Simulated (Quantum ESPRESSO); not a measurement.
Here is a Quantum ESPRESSO 7.5 calculation.

File pw.in:

```
&CONTROL
  calculation = 'scf'
  prefix = 'pwscf'
  outdir = './tmp'
  pseudo_dir = './pseudo'
  tprnfor = .true.
  tstress = .true.
  disk_io = 'low'
/
&SYSTEM
  ibrav = 0
  nat = 2
  ntyp = 2
  ecutwfc = 45
  ecutrho = 360
  nbnd = 22
  occupations = 'smearing'
  smearing = 'fd'
  degauss = 0.00367493
/
&ELECTRONS
  conv_thr = 4d-10
  electron_maxstep = 120
  mixing_beta = 0.5
/
ATOMIC_SPECIES
Ru   101.0700 ru_pbesol_v1.2.uspp.F.UPF
Nb    92.9064 nb_pbesol_v1.uspp.F.UPF
CELL_PARAMETERS angstrom
   3.1840000000    0.0000000000    0.0000000000
   0.0000000000    3.1840000000    0.0000000000
   0.0000000000    0.0000000000    3.1840000000
ATOMIC_POSITIONS crystal
Ru     0.5000000000    0.5000000000    0.5000000000
Nb     0.0000000000    0.0000000000    0.0000000000
K_POINTS automatic
8 8 8 0 0 0
```

Contents of pp_density.in:

```
&INPUTPP
  prefix = 'pwscf'
  outdir = './tmp'
  filplot = 'density.dat'
  plot_num = 0
/
&PLOT
  nfile = 1
  filepp(1) = 'density.dat'
  iflag = 3
  output_format = 6
  fileout = 'density.cube'
/
```

Contents of pp_potential.in:

```
&INPUTPP
  prefix = 'pwscf'
  outdir = './tmp'
  filplot = 'potential.dat'
  plot_num = 11
/
&PLOT
  nfile = 1
  filepp(1) = 'potential.dat'
  iflag = 3
  output_format = 6
  fileout = 'potential.cube'
/
```

Potentials or basis: GBRV 1.5 PBEsol.

The run is started by

```sh
$ OMP_NUM_THREADS=1 mpirun -n 2 pw.x -nk 2 -in pw.in > pw.out
$ OMP_NUM_THREADS=1 mpirun -n 1 pp.x -in pp_density.in > pp_density.out
$ OMP_NUM_THREADS=1 mpirun -n 1 pp.x -in pp_potential.in > pp_potential.out
```

**Question.** What does it give for the band gap on the k mesh?

**Answer.** None (metal or under the smearing width).

**Question.** Estimate the pressure.

**Answer.** -10.1 GPa.

The PBEsol single point behind this (2 atoms in its input) took 9.7 s of wall time on 2 MPI ranks of Arm Neoverse V2. The host was shared with other jobs.
